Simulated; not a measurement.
**CsI: distorted cells**

Method: DFT PBE, scalar-relativistic, plane waves, PAW.

Plane waves to 420 eV, a k mesh through Γ of 6×6×6 on the computed 2-atom cell and Gaussian smearing (0.02 eV); no spin polarisation.

Reference cell:

```xyz
2
Lattice="4.5667 0.0000 0.0000 0.0000 4.5667 0.0000 0.0000 0.0000 4.5667" Properties=species:S:1:pos:R:3 pbc="T T T"
Cs    0.0000    0.0000    0.0000
I     2.2833    2.2833    2.2833
```

Each variant moves atoms of this cell by the vectors given, if any (Å), and then applies a symmetric strain (tensor components, Cartesian axes). The reference cell isn't relaxed at this level. Energies are per atom at zero smearing, counted from the lowest variant. Pressure is positive in compression.

1. strain (xx yy zz yz xz xy, %) 6.12 1.45 1.79 -0.01 -0.94 0.41; moves: Cs1 (-0.008, -0.023, -0.249); I2 (0.008, 0.023, 0.249)
2. strain (xx yy zz yz xz xy, %) -2.01 -2.01 -2.01 4.00 -4.00 -4.00
3. strain (xx yy zz yz xz xy, %) -3.53 -3.53 -3.53 -4.00 4.00 4.00
4. strain (xx yy zz yz xz xy, %) -3.39 -3.39 -3.39 0.00 0.00 0.00
5. strain (xx yy zz yz xz xy, %) 5.22 4.66 4.66 -4.00 0.00 0.00; moves: Cs1 (0.000, 0.177, 0.177); I2 (0.000, -0.177, -0.177)
6. strain (xx yy zz yz xz xy, %) 3.22 3.22 3.22 2.00 2.00 -2.00; moves: Cs1 (-0.058, -0.058, 0.058); I2 (0.058, 0.058, -0.058)
7. strain (xx yy zz yz xz xy, %) -0.52 -0.52 -0.52 0.00 0.00 0.00

Question: Order the variants by energy, lowest first.

Answer: 7 (0.0 meV/atom), 6 (1.2 meV/atom), 1 (22.8 meV/atom), 5 (38.3 meV/atom), 2 (38.5 meV/atom), 4 (41.7 meV/atom), 3 (99.3 meV/atom). Neighbours within 1 meV/atom are level.

Question: Order them by pressure, highest first.

Answer: 3 (3.50 GPa), 4 (2.54 GPa), 2 (2.16 GPa), 7 (0.97 GPa), 1 (0.33 GPa), 5 (0.12 GPa), 6 (-0.07 GPa).

Cost: 7 timed runs behind this (PBE single point; inputs of 2 atoms) took 5.3 to 53 s of wall time each (median 11 s), on one thread (processor not recorded). Launch command: `dft run input.yaml --threads 1 --pin off --max-ram 1331MiB --backend cpu --events-out ev --progress --plain --runs-dir out`. The program was a development build.
